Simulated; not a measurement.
## Bi2Te2S: what changed settings do

The reference input for the program (plane-wave DFT with PAW):

```yaml
crystal:
  lattice:
    - [2.1585286504, 1.2462270973, 10.0041877458]
    - [-2.1585286504, 1.2462270973, 10.0041877458]
    - [0.0, -2.4924541947, 10.0041877458]
  atoms:
    - { symbol: Bi, position: [0.608, 0.608, 0.608] }
    - { symbol: Bi, position: [0.392, 0.392, 0.392] }
    - { symbol: Te, position: [0.212, 0.212, 0.212] }
    - { symbol: Te, position: [0.788, 0.788, 0.788] }
    - { symbol: S, position: [0.0, 0.0, 0.0] }
basis:
  ecutwfc: 420
kpoints:
  mp_grid: { grid: [6, 6, 6] }
hamiltonian:
  xc: pbe
scf:
  occupations: { method: gaussian, width: 0.1 }
output:
  forces: true
  stress: true
  eigenvalues: true
```

Command:

```bash
dft run input.yaml --threads 1 --pin off --max-ram 1331MiB --backend cpu --events-out ev --progress --plain --runs-dir out
```

The run converges in 7 SCF iterations on 32 irreducible k-points: pressure -1.33 GPa, largest force 0.682 eV/Å, gap on the sampled k-points 0.23 eV.

These settings were drawn at random to show what each does; none of the numbers is a converged property of the crystal. Each trial's input is given as a difference from the reference's; energies are extrapolated to zero smearing where there is one, and pressure is positive in compression. Charged cells sit in a uniform background, and their pressures hang on that convention.

Question: Trial 1 (volume scaled):

```diff
 crystal:
   lattice:
-    - [2.1585286504, 1.2462270973, 10.0041877458]
-    - [-2.1585286504, 1.2462270973, 10.0041877458]
-    - [0.0, -2.4924541947, 10.0041877458]
+    - [2.1447704623, 1.2382838037, 9.9404223209]
+    - [-2.1447704623, 1.2382838037, 9.9404223209]
+    - [0.0, -2.4765676075, 9.9404223209]
+  symmetry: { detect: true }
+total_charge: -2
 kpoints:
-  mp_grid: { grid: [6, 6, 6] }
+  mp_grid: { grid: [3, 3, 3] }
 scf:
-  occupations: { method: gaussian, width: 0.1 }
+  occupations: { method: cold }
```

What does the program give?

Answer: The run converges in 9 SCF iterations on 6 irreducible k-points: pressure 3.09 GPa (with the neutralising background of the charged cell), largest force 0.260 eV/Å, no gap.

Question: Trial 2:

```diff
-basis:
-  ecutwfc: 420
+basis: {}
 kpoints:
-  mp_grid: { grid: [6, 6, 6] }
+  mp_grid: { grid: [2, 6, 1] }
 scf:
-  occupations: { method: gaussian, width: 0.1 }
+  occupations: { method: cold, width: "0.02 Ry" }
```

How does this run end?

Answer: The run converges in 7 SCF iterations on 8 irreducible k-points: energy 89.4 meV per atom above the reference, pressure -0.49 GPa, largest force 0.880 eV/Å. It warns that the mesh lowers the symmetry.

Question: Trial 3:

```diff
 basis:
-  ecutwfc: 420
+  ecutwfc: 310
```

What happens?

Answer: The run converges in 7 SCF iterations on 32 irreducible k-points: energy 33.4 meV per atom above the reference, pressure -1.32 GPa, largest force 0.686 eV/Å, gap on the sampled k-points 0.23 eV. It warns that the cutoff lies under the recommended one, 420 eV for these potentials.

Time and hardware: 4 timed runs behind this (PBE single point; inputs of 5 atoms) took 6.7 to 22 s of wall time each, on one thread (processor not recorded). The program was a development build.
